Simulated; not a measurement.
# MnGe: the effect of starting spin order

The system is MnGe.

```
Ge Mn
1.0
     4.72500    0.00000    0.00000
     0.00000    4.72500    0.00000
     0.00000    0.00000    4.72500
Ge Mn
4 4
Direct
  0.15764 0.15764 0.15764
  0.65764 0.34236 0.84236
  0.84236 0.65764 0.34236
  0.34236 0.84236 0.65764
  0.86289 0.86289 0.86289
  0.36289 0.63711 0.13711
  0.13711 0.36289 0.63711
  0.63711 0.13711 0.36289
```

The cell is a database's computed one.

Alike in all runs:

```yaml
Program: an electronic-structure code
Task: single point
Functional: PBE
Potentials_or_basis: built-in PAW
Cutoff: "420 eV (not typed: the program's choice for these potentials)"
k_mesh: 6 × 6 × 6
Occupations: fermi-dirac, width 0.05 eV
```

Question: One run gave: energy over the lowest run 88.9 meV/atom; final net moment 0.00 μB; final largest site moment 0.00 μB. Which starting spin order did it use?
A. spin off
B. fm
C. random
D. ferri

Answer: A.

```tsv
starting spin order	spin	starting moments	energy over the lowest run (meV/atom)	final net moment (μB)	final largest site moment (μB)
spin off	no spin polarisation	-	88.9	0.00	0.00
fm	collinear spin, ferromagnetic start	[0.0, 0.0, 0.0, 0.0, 4.0, 4.0, 4.0, 4.0] μB	0.0	7.77	2.04
ferri	collinear spin, ferrimagnetic start	[0.0, 0.0, 0.0, 0.0, 4.0, -2.0, 4.0, -2.0] μB	0.0	7.77	2.04
random	collinear spin, random start	[0.0, 0.0, 0.0, 0.0, -1.19, 0.49, -0.92, 0.38] μB	0.0	-7.77	2.04
```

Caveats: the starting moments weren't kept (some runs).

Time and hardware: 4 timed runs behind this (PBE single point; inputs of 8 atoms) needed 6 s to 3.2 min of wall time each, on 4 threads of Arm Neoverse V2. Launch command: `dft run input.yaml --threads 4 --pin off --max-ram 11264MiB --backend cpu --events-out ev --progress --plain --runs-dir out`. The hosts were shared, so the times are rough. The program was a development build.
